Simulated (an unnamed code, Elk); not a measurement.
## Where the states of Bi$_{2}$Te$_{3}$ lie

```cif
data_structure
_symmetry_space_group_name_H-M 'R-3m:H'
_symmetry_Int_Tables_number 166
_cell_length_a 4.3860
_cell_length_b 4.3860
_cell_length_c 30.4970
_cell_angle_alpha 90.000
_cell_angle_beta 90.000
_cell_angle_gamma 120.000
_cell_volume 508.07
loop_
_atom_site_label
_atom_site_type_symbol
_atom_site_symmetry_multiplicity
_atom_site_Wyckoff_symbol
_atom_site_fract_x
_atom_site_fract_y
_atom_site_fract_z
_atom_site_occupancy
Bi1 Bi 6 c 0.33333 0.66667 0.06667 1
Te1 Te 3 a 0.00000 0.00000 0.00000 1
Te2 Te 6 c 0.00000 0.00000 0.20950 1
```

The runs use the primitive cell with vectors (2.193, 1.266, 10.166), (-2.193, 1.266, 10.166), (0.000, -2.532, 10.166) Å, to which the k mesh refers.

The cell is COD entry 9011962, as deposited and not checked against the literature; nothing was relaxed.

No spin–orbit coupling, which matters for the heavy atoms here.

Theory: DFT, PBE, all-electron APW+lo, Dirac cores, scalar-relativistic bands in Elk 11.2.3 with local patches.

The runs use a Γ-centred 7×7×7 k mesh, Fermi–Dirac smearing of 0.0272 eV, R·Kmax = 8 on the mean sphere radius, lmax = 10, no spin polarisation; the unnamed code's LAPW agrees with Elk's plain run of this crystal within 0.15 eV in the gap (where the two part, Elk's levels and gaps are left out).

States per eV and cell, averaged over 0.4 eV, from -9.8 to 5.8 eV, with energies (bin centres) from the valence-band top; empty bins are left out. The partial columns, the largest 5 alone, are parts inside the muffin-tin spheres by angular momentum, or the part between the spheres (interstitial), summed over atoms of an element.

```csv
E (eV),total,interstitial,Te p,Bi p,Te s,Bi s
-9.7,2.79,0.52,0.04,0.03,1.23,0.95
-9.3,1.50,0.26,0.02,0.02,0.67,0.53
-8.9,0.84,0.13,0.01,0.01,0.37,0.31
-8.6,0.53,0.07,0.01,0.00,0.24,0.20
-8.2,0.21,0.03,0.00,0.00,0.10,0.08
-7.8,0.02,0.00,0.00,0.00,0.01,0.01
-5.5,0.02,0.01,0.00,0.00,0.00,0.00
-5.1,0.87,0.46,0.24,0.16,0.01,0.00
-4.7,2.12,1.09,0.59,0.40,0.02,0.00
-4.3,2.33,1.16,0.69,0.42,0.02,0.01
-3.9,3.84,1.86,1.19,0.68,0.04,0.02
-3.5,4.84,2.27,1.56,0.86,0.06,0.03
-3.2,4.38,1.98,1.44,0.81,0.06,0.03
-2.8,4.83,2.10,1.62,0.89,0.08,0.05
-2.4,4.78,2.02,1.68,0.84,0.09,0.05
-2.0,3.21,1.33,1.26,0.46,0.05,0.05
-1.6,3.20,1.32,1.40,0.29,0.04,0.07
-1.2,4.92,1.95,2.37,0.26,0.05,0.15
-0.9,5.68,2.17,2.77,0.29,0.06,0.23
-0.5,1.61,0.60,0.77,0.10,0.03,0.08
-0.1,0.08,0.03,0.04,0.01,0.00,0.00
0.3,0.01,0.00,0.00,0.00,0.00,0.00
0.7,0.94,0.39,0.15,0.30,0.05,0.01
1.1,4.47,1.81,0.83,1.42,0.18,0.03
1.5,5.03,1.95,1.10,1.57,0.14,0.04
1.8,3.58,1.33,0.93,1.06,0.07,0.03
2.2,2.97,1.07,0.82,0.88,0.05,0.03
2.6,3.12,1.16,0.81,0.94,0.04,0.01
3.0,3.82,1.42,1.00,1.14,0.05,0.01
3.4,3.79,1.55,0.97,0.97,0.04,0.01
3.8,3.24,1.50,0.77,0.68,0.02,0.01
4.2,2.71,1.38,0.57,0.48,0.01,0.00
4.5,2.60,1.48,0.43,0.36,0.01,0.00
4.9,2.88,1.96,0.25,0.24,0.01,0.00
5.3,2.26,1.64,0.12,0.13,0.01,0.00
5.7,1.96,1.44,0.09,0.08,0.00,0.00
```

**Question.** Which of the resolved shells contributes most in the top eV of the valence band?

**Answer.** Te p, with 48 % of all states there; Bi p follows with 5 %.

Wall-clock times with 5 atoms in the input: unnamed code, 98 s on 2 threads of AMD EPYC 7B13 (Zen 3). The times give a sense of scale. The hosts were shared, so the times are rough. The unnamed code was a development build.
